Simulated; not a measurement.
Crystal: CsCdF3.

```
Cs Cd F
1.0
     4.48681    0.00000    0.00000
     0.00000    4.48681    0.00000
     0.00000    0.00000    4.48681
Cs Cd F
1 1 3
Cartesian
  0.0000 0.0000 0.0000
  2.2434 2.2434 2.2434
  2.2434 2.2434 0.0000
  2.2434 0.0000 2.2434
  0.0000 2.2434 2.2434
```

The cell is a database's computed one.

Base run:

```yaml
Program: an electronic-structure code
Functional: r2SCAN
Potentials_or_basis: built-in PAW
Cutoff: "500 eV (not typed: the program's choice for these potentials)"
k_mesh: 6 × 6 × 6
Occupations: fermi-dirac, width 0.05 eV
Spin: no spin polarisation
```

Its results: band gap on the k mesh 4.13 eV, indirect (least direct gap 5.31 eV); pressure -0.4 GPa.

**Question.** The run is repeated on the same cell with these changes: functional from r2SCAN to PBEsol; cutoff from 500 eV (not typed: the program's choice for these potentials) to 420 eV (not typed: the program's choice for these potentials). What comes out?

**Answer.** Band gap on the k mesh 3.20 eV, indirect (least direct gap 4.31 eV); pressure -1.0 GPa.

r2SCAN gives the wider gap, since meta-GGAs in the generalised Kohn-Sham scheme recover part of the derivative discontinuity.

Caveats: spin-orbit coupling is left out, which moves the levels of the heavy elements; the PAW data sets come from PBE, with cores solved anew for the run's functional, which leaves a small shift of forces and pressure.

Wall times with 5 atoms in the input: PBEsol band structure, 7.3 s; r2SCAN band structure, 14 s. They ran on 2 threads of Arm Neoverse V1. Launch command: `dft run input.yaml --threads 2 --pin off --max-ram 5632MiB --backend cpu --events-out ev --progress --plain --runs-dir out`. The times give a sense of scale, and aren't a controlled comparison. The hosts were shared, so the times are rough. The program was a development build.
